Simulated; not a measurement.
A zone-centre phonon calculation by perturbation theory of HfO2 (started from an entry of an open crystallographic database) with the program, at the level PBEsol. Cell and atoms come from a relaxation with PBEsol.

```yaml
crystal:
  lattice:
    - [0.0, 2.5219131002, 2.5219131002]
    - [2.5219131002, 0.0, 2.5219131002]
    - [2.5219131002, 2.5219131002, 0.0]
  atoms:
    - { symbol: Hf, position: [0.0, 0.0, 0.0] }
    - { symbol: O, position: [0.25, 0.25, 0.25] }
    - { symbol: O, position: [0.75, 0.75, 0.75] }
kpoints:
  mp_grid: { grid: [8, 8, 8] }
hamiltonian:
  xc: pbesol
scf:
  occupations: { method: fixed }
phonons:
  method: dfpt
  dielectric: true
  qpoints: [[0, 0, 0]]
  rigid_motions: translations
```

In the abridged output below, numbers in square brackets stand for lines, or ends of lines, that were taken out.
```
Pseudopotential: Hf, paw, valence charge 26, recommended cutoff 420 eV (normal)
Pseudopotential: O, paw, valence charge 6, recommended cutoff 420 eV (normal)
Functional definition: PBEsol
Crystal: 3 atoms, lattice volume = 32.079 Å³
[1]
Bands: 23, of which v1, the nominal top of the filled ones, is band 19 counted from 1 (18 counted from 0)
Symmetry: 48 space group operations
k-points: 95 of 512 (irreducible under 4 space group operations, time reversal used)
SCF converged after 7 iterations
Free energy (F): -16725.073264 eV
Fermi energy:    16.226395 eV
--- Phonons (Γ-DFPT): 2 representative perturbations + reference, on 95 of 512 k-points ---
[2]
  ε∞ (high-frequency dielectric tensor):
        5.378357     0.000000     0.000000
        0.000000     5.378357     0.000000
        0.000000     0.000000     5.378357
  ε⁰ (static dielectric tensor: ions relaxed, cell fixed):
[3]
  ε⁰ − ε∞ (ionic part):
[4]
  Born effective charges Z* (e; rows j = field, columns β = displacement):
    site 0:
[5]
    site 1:
[6]
    site 2:
[7]
  optical modes at Γ without the LO–TO term, one row a degenerate level:
      ω (cm⁻¹)  modes    IR ((D/Å)²/amu)
[8]
  optical modes at Γ + LO–TO along q̂ = [1.0000, 0.0000, 0.0000]:
      ω (cm⁻¹)  modes    IR ((D/Å)²/amu)
[9]
  optical modes at Γ + LO–TO along q̂ = [0.0000, 1.0000, 0.0000]: as above
  optical modes at Γ + LO–TO along q̂ = [0.0000, 0.0000, 1.0000]: as above
```

**Question.** Give the withheld lines. They hold the static tensor, the Born charges, the frequencies, cutoff and plane waves at Γ.

**Answer.**
```
[1]
Basis set: ecut = 420 eV, 609 PW (Γ)
[2]
  Γ frequencies (cm⁻¹): 0.00 0.00 0.00 235.96 235.96 235.96 579.93 579.93 579.93
[3]
       36.783741     0.000000     0.000000
        0.000000    36.783741     0.000000
        0.000000     0.000000    36.783741
[4]
       31.405384     0.000000     0.000000
        0.000000    31.405384     0.000000
        0.000000     0.000000    31.405384
[5]
         5.56152    0.00000    0.00000
         0.00000    5.56152    0.00000
         0.00000    0.00000    5.56152
[6]
        -2.78076    0.00000    0.00000
         0.00000   -2.78076    0.00000
         0.00000    0.00000   -2.78076
[7]
        -2.78076    0.00000    0.00000
         0.00000   -2.78076    0.00000
         0.00000    0.00000   -2.78076
[8]
        235.96      3            78.8973
        579.93      3             0.0000
[9]
        235.96      2            52.5982
        579.93      3             0.0000
        617.08      1            26.2991
```

All optical modes at Γ are real, from 236 to 580 cm⁻¹ without the longitudinal term; this says nothing of other wave vectors. With the long-range field the highest mode reaches 617 cm⁻¹. The clamped-ion dielectric constant comes out as 5.38 in all directions. With the ions relaxed, ε⁰ is 36.8 in all directions. Born charges, averaged over directions: Hf +5.56, O -2.78 e.

Command: `dft run input.yaml --threads 2 --pin off --max-ram 2211MiB --backend cpu --events-out ev --progress --plain --runs-dir out`. It took 37 s on 2 threads of Arm Neoverse N1 (shared host), load about 0.9 per core; peak host memory 0.64 GiB.

Calculated for a static, non-magnetic cell.
